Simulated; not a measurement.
# NdTe (Fm-3m): equation of state

How stiff is NdTe in PBE, and what volume does it want? The cell is scaled to several volumes.

Program: an electronic-structure code. These are calculated values, not measurements. Logs are shortened: lines on timing, memory, paths and dates and some standing lists are left out, and cuts for length are marked.

## Step 1: Starting point

Symmetry: Fm-3m, No. 225, cubic system. The conventional cell has a = 6.262 Å, b = 6.262 Å, c = 6.262 Å, α = 90.00°, β = 90.00°, γ = 90.00°. Nd (site symmetry m-3m) is surrounded by 6 Te at 3.13 Å. Te (site symmetry m-3m) has 6 Nd at 3.13 Å as nearest neighbours.

## Step 2: Equation of state, PBE, collinear spin, ferromagnetic start

Potentials or basis: all-electron LAPW, scalar-relativistic.

No new run: the results of the series are fitted here.

The run converged, but a check on its numbers failed (symmetry, net force, bounds or a known fault of this set-up), so they aren't taken as properties of the crystal.

The PBE equation of state behind this (2 atoms in its input) needed 11 min of wall time on 2 threads of Arm Neoverse V2. The host was shared with other jobs. The program was a development build.
